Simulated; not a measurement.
## Molecular dynamics of Th₂Fe₂Si₂C

Computed with an electronic-structure code (plane waves, PAW, 420 eV cutoff): PBE, scalar-relativistic, collinear spin, Γ-centred 2×4×3 mesh, 0.05 eV Gaussian smearing. The datasets are the program's generated set soft_2.

The chain of runs began from a structure of the Materials Project database, expanded in volume; all values here are this work's own. Such entries can be computed or ordered models and not known phases.

A 2×1×1 supercell of the relaxed crystal (14 atoms) starts from its ideal positions with Maxwell–Boltzmann velocities for 300 K; NVT with a Langevin thermostat, time step 3.0 fs.

```xyz
14
Lattice="10.901 -3.992 0.035 5.450 1.996 0.017 -4.517 0.000 5.414" Properties=species:S:1:pos:R:3 pbc="T T T"
C     0.000    0.000    0.000
Fe    4.624    0.000    5.031
Fe    1.760    0.000    0.418
Si    7.763    0.000    1.507
Si   -1.379    0.000    3.941
Th    1.647    0.000    3.816
Th    4.737    0.000    1.632
C     5.450   -1.996    0.017
Fe   10.074   -1.996    5.048
Fe    7.211   -1.996    0.435
Si   13.214   -1.996    1.525
Si    4.071   -1.996    3.958
Th    7.097   -1.996    3.833
Th   10.188   -1.996    1.650
```

Starting moments (μB, in the order of the atoms): 0.0, 0.05, 0.05, 0.0, 0.0, 0.0, 0.0, 0.0, 0.05, 0.05, 0.0, 0.0, 0.0, 0.0.

Question: How do temperature, potential energy and pressure develop over the first steps?

Answer: Kinetic energy flows into the lattice: the temperature goes from 279 K to a minimum of 109 K at 24 fs and stands at 210 K after 90 fs, with the potential energy 28 meV/atom over the start. Starting from the bottom of their wells, the modes swing together and trade kinetic for potential energy, and the thermostat adds or takes energy besides: kinetic plus potential energy has changed by 20 meV/atom at the last step. On so few atoms its random kicks make the temperature jump from step to step. The run is far too short for thermal averages. The temperature counts 3N degrees of freedom, and the pressure holds the kinetic part.

```
t (fs)  T (K)  E_pot − E_pot(0) (meV/atom)  P (GPa)  rms shift (Å)
   0.0    279                          0.0     0.07          0.000
   3.0    245                          0.9    -0.01          0.011
   6.0    235                          2.9    -0.04          0.021
   9.0    198                          5.5    -0.07          0.030
  12.0    170                          8.2    -0.07          0.038
  15.0    145                         10.5    -0.07          0.044
  18.0    115                         12.2    -0.08          0.049
  21.0    112                         13.2    -0.08          0.053
  24.0    109                         14.0    -0.05          0.056
  27.0    133                         14.8     0.01          0.058
  30.0    142                         15.5     0.07          0.060
  33.0    153                         15.9     0.10          0.061
  36.0    171                         16.2     0.15          0.062
  39.0    182                         17.0     0.19          0.063
  42.0    165                         18.1     0.22          0.065
  45.0    194                         19.1     0.27          0.066
  48.0    191                         19.8     0.31          0.068
  51.0    195                         20.3     0.37          0.070
  54.0    200                         21.0     0.43          0.072
  57.0    193                         21.9     0.48          0.074
  60.0    196                         23.0     0.53          0.077
  63.0    185                         24.7     0.60          0.080
  66.0    191                         26.9     0.70          0.084
  69.0    157                         29.2     0.77          0.087
  72.0    138                         31.0     0.85          0.089
  75.0    112                         31.7     0.88          0.090
  78.0    122                         31.6     0.93          0.089
  81.0    133                         31.0     0.98          0.088
  84.0    159                         30.1     1.03          0.087
  87.0    174                         29.1     1.07          0.086
  90.0    210                         28.5     1.11          0.085
```

Positions (Å) and forces (eV/Å) at t = 45.0 fs:

```xyz
14
Lattice="10.901 -3.992 0.035 5.450 1.996 0.017 -4.517 0.000 5.414" Properties=species:S:1:pos:R:3:forces:R:3 pbc="T T T"
C    -0.022   -0.031   -0.061   -0.010    0.258    0.358
Fe    4.649    0.010    5.008   -0.583    0.128   -0.237
Fe    1.729   -0.029    0.406    0.081    0.610   -0.125
Si    7.732   -0.012    1.483    0.038    0.052   -0.076
Si   -1.443    0.078    3.895    0.399   -0.496    0.314
Th    1.713   -0.041    3.844   -0.868    0.319   -0.232
Th    4.678   -0.034    1.659    0.520    0.384   -0.516
C     5.457   -2.008   -0.016    0.387    0.325    0.266
Fe   10.058   -1.929    4.995    0.099   -0.996    0.511
Fe    7.249   -1.992    0.406   -0.441   -0.213    0.106
Si   13.246   -1.969    1.550   -0.161   -0.250   -0.343
Si    4.075   -2.040    3.902   -0.159    0.748    0.128
Th    7.038   -1.952    3.830    0.388   -0.400   -0.148
Th   10.179   -1.947    1.620    0.308   -0.469   -0.006
```

It ran for 6.2 min on 8 threads of Arm Neoverse V2, with other jobs on the host, peak memory 1.4 GiB.

These numbers lack spin–orbit coupling. The starting moments died out; a magnetic state reached from other starts isn't excluded. The k-mesh is coarse, so small energy differences aren't converged.
